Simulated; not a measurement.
## Ba₃Nb₂CdO₉: O-17 NMR of the central transition

Cell: a computed structure from the Materials Project (it need not be an observed phase), atoms as given.

Space group P-3m1 (No. 164); a = 5.9763, c = 7.3793 Å, γ = 120.00°.

```
site  Wyckoff  site symmetry       x       y       z
 Ba1       1a           -3m.  0.0000  0.0000  0.0000
 Ba2       2d            3m.  0.3333  0.6667  0.6684
  Nb       2d            3m.  0.3333  0.6667  0.1699
  Cd       1b           -3m.  0.0000  0.0000  0.5000
  O7       6i            .m.  0.1761  0.8239  0.3140
 O13       3e          .2/m.  0.5000  0.0000  0.0000
```

One atom of each set is listed.

The numbers come from a DFT calculation (r2SCAN, plane waves and PAW, scalar-relativistic, 500 eV cutoff, Γ-centred 5×5×3 k-points, Fermi–Dirac smearing 0.02 eV).

O-17 has I = 5/2 and Q = -25.58 mb (Pyykkö 2018); at 11.7 T its Larmor frequency is ν₀ = 67.6 MHz. Only the quadrupole interaction is simulated: positions count from each site's isotropic chemical shift, and J coupling is left out, as are shift anisotropy and dipolar coupling, which fast spinning averages.

(1) Give C_Q, η, the quadrupolar product P_Q = |C_Q|(1 + η²/3)^½, the second-order isotropic shift and the breadth of the pattern (fast magic-angle spinning) for each O site.

Results:

(1) 

```
site                                                           first shell  C_Q (MHz)     η  P_Q (MHz)  δ_QIS (ppm)  breadth (kHz)
  O7  1 Nb at 1.94 Å, 1 Cd at 2.28 Å, angle 176°; also 4 Ba at 2.95–3.08 Å      -1.11  0.07       1.11        -1.61          0.238
 O13                       2 Nb at 2.13 Å, angle 180°; also 4 Ba at 2.99 Å      -1.32  0.14       1.33        -2.32          0.350
```

δ_QIS = −(ν_Q²/30ν₀²)[I(I+1) − 3/4](1 + η²/3) × 10⁶ ppm with ν_Q = 3|C_Q|/[2I(2I−1)]; it falls as 1/B₀² in ppm, and the breadth as 1/B₀ in kHz.

At this cell the r2SCAN pressure is -7 GPa, so with r2SCAN the cell would shrink if it were relaxed. The entry's cell may itself be off. The largest force is 0.7 eV/Å, so the atoms aren't at the calculated equilibrium and relaxing them would move these values. Without spin–orbit coupling (the program notes it for Cd and Nb) the gradients can shift by some per cent, and by up to a factor of two, as the program warns.

The run took 35 s of wall time (35 s of CPU time) and 1.1 GiB at its peak, on 1 thread of Intel Xeon 6975P-C (Granite Rapids) (x86_64; 16 cores open to the job, memory cap 2.5 GiB, no GPU), a shared host with a load of 1.1 a core.
